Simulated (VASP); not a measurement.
Runs of VASP 6.6.1 on LaSb. Symmetry: Fm-3m, No. 225, cubic system. The conventional cell has a = 6.490 Å, b = 6.490 Å, c = 6.490 Å, α = 90.00°, β = 90.00°, γ = 90.00°. Around La (site symmetry m-3m) lie 6 Sb at 3.25 Å. Sb (site symmetry m-3m) is surrounded by 6 La at 3.25 Å. 

```tsv
task	level	potentials or basis	cell	cutoff (eV)	gap on the mesh (eV)	pressure (GPa)	V0 of scaled cells (Å³/atom)	relaxed volume (Å³/atom)	B0 (GPa)
relaxation of cell and atoms	LDA	VASP PAW LDA potentials, release 64 (La, Sb)	relaxed	600	none	0.0	-	32.85	-
relaxation of cell and atoms	PBEsol	VASP PAW PBE potentials, release 64 (La, Sb)	relaxed	600	none	0.0	-	33.60	-
equation of state	PBEsol	VASP PAW PBE potentials, release 64 (La, Sb)	Fm-3m, 33.6 Å³/atom	520	-	-	(a)	-	56
equation of state	LDA	VASP PAW LDA potentials, release 64 (La, Sb)	Fm-3m, 32.85 Å³/atom	520	-	-	32.85	-	(b)
```

Alike in all rows: no spin polarisation; k mesh 6 × 6 × 6; smearing fermi-dirac 0.05 eV.

**Question.** Estimate the missing entries.

**Answer.** (a) 33.61; (b) 60.

Caveats: the PAW data sets were made with another functional, which shifts forces and pressure a little (some runs).

A k mesh can miss the band edges, and the runs leave out spin-orbit coupling on La, Sb.

A gap of «none» marks a metal or a gap under the smearing width.

Wall time of the runs with 2 atoms in the input: LDA cell relaxation, 43 s; PBEsol cell relaxation, 49 s; LDA equation of state, 60 s; PBEsol equation of state, 87 s. They ran on one MPI rank of Intel Xeon Platinum 8488C (Sapphire Rapids). Launch command: `mpirun -np 1 vasp_std > vasp.out`. This isn't a like-for-like benchmark. The hosts were shared, so the times are rough.
